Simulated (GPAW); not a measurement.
MgTi: single point with PBEsol

MgTi:

```xyz
8
Lattice="5.2480 0.0000 0.0000 0.0000 4.9024 0.0000 0.0000 0.0000 6.0573" Properties=species:S:1:pos:R:3 pbc="T T T"
Ti    4.8038    3.6768    2.2673
Ti    2.1798    3.6768    0.7614
Ti    3.0682    1.2256    5.2959
Ti    0.4442    1.2256    3.7901
Mg    4.8085    3.6768    5.2990
Mg    2.1845    3.6768    3.7870
Mg    3.0635    1.2256    2.2703
Mg    0.4395    1.2256    0.7583
```

The cell comes from a database or a generator and needn't be the stable form of this composition.

```json
{
  "Program": "GPAW 26.7.0",
  "Task": "single point",
  "Functional": "PBEsol",
  "Potentials or basis": "PAW data sets generated in the run's folder for this functional",
  "Cutoff": "800 eV",
  "Basis": "pw",
  "k mesh": "5 × 6 × 5",
  "Occupations": "gaussian, width 0.1 eV",
  "Spin": "no spin polarisation"
}
```

The pressure is -2.8 GPa, the largest force is 0.434 eV/Å and the band gap on the k mesh is none (metal or under the smearing width).

Forces on the atoms (eV/Å):
```
Ti  -0.344  0.000 -0.264
Ti  -0.344  0.000  0.264
Ti   0.344  0.000 -0.264
Ti   0.344  0.000  0.264
Mg  -0.027  0.000 -0.010
Mg  -0.027  0.000  0.010
Mg   0.027  0.000 -0.010
Mg   0.027  0.000  0.010
```

Stress tensor (GPa, compression positive):
```
-2.86  0.00  0.00
 0.00 -2.98  0.00
 0.00  0.00 -2.52
```

Levels at points of the mesh, in eV from the Fermi level:
| k point | band 40 | band 41 | band 42 | band 43 | band 44 | band 45 | band 46 | band 47 | band 48 | band 49 |
| --- | --- | --- | --- | --- | --- | --- | --- | --- | --- | --- |
| (0.00, 0.00, 0.00) | -0.49 | -0.37 | -0.36 | -0.35 | -0.33 | -0.05 | 0.22 | 0.28 | 0.31 | 0.54 |
| (0.00, 0.50, 0.00) | -1.10 | -0.01 | -0.01 | 0.14 | 0.14 | 0.20 | 0.20 | 0.36 | 0.36 | 0.97 |

Run time: 20 min on 1 thread of Arm Neoverse V1, with other jobs on the host, peak memory 1.1 GiB.
